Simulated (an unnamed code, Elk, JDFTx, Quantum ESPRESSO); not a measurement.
**KCl: 4 runs at one level of theory**

```
CELL_PARAMETERS angstrom
0.00000 3.14647 3.14647
3.14647 0.00000 3.14647
3.14647 3.14647 0.00000
ATOMIC_POSITIONS crystal
K 0.00000 0.00000 0.00000
Cl 0.50000 0.50000 0.50000
```

Alike in all runs: task band structure; functional LDA; k mesh 7 × 7 × 7; occupations fermi-dirac, width 0.05 eV; no spin polarisation; no spin-orbit coupling. LDA stands for any of its common fits. Pressure is positive in compression and, in plane waves, holds the error of the finite cutoff. Gaps are the smaller of the mesh's and the band path's.

| program and potentials | plane-wave cutoff (eV) | notes | band gap (eV) | pressure (GPa) |
| --- | --- | --- | --- | --- |
| unnamed code, all-electron LAPW, scalar-relativistic | - | - | ? | ? |
| Quantum ESPRESSO, PseudoDojo 0.4.1 SR LDA standard | 980 | - | 4.74 | -1.98 |
| JDFTx, PseudoDojo-SR-LDA-0.4.1-standard | 980 | - | 4.74 | - |
| Elk, all-electron APW+lo | - | - | 4.75 | - |

Q: Estimate from the other rows what the run with the unnamed code, all-electron LAPW, scalar-relativistic gave.

A: Band gap 4.74 eV; pressure -1.96 GPa. The other rows, which needn't bracket it: band gap 4.74 to 4.75; pressure -1.98.

The unnamed code was a development build. The version of Quantum ESPRESSO was 7.5.
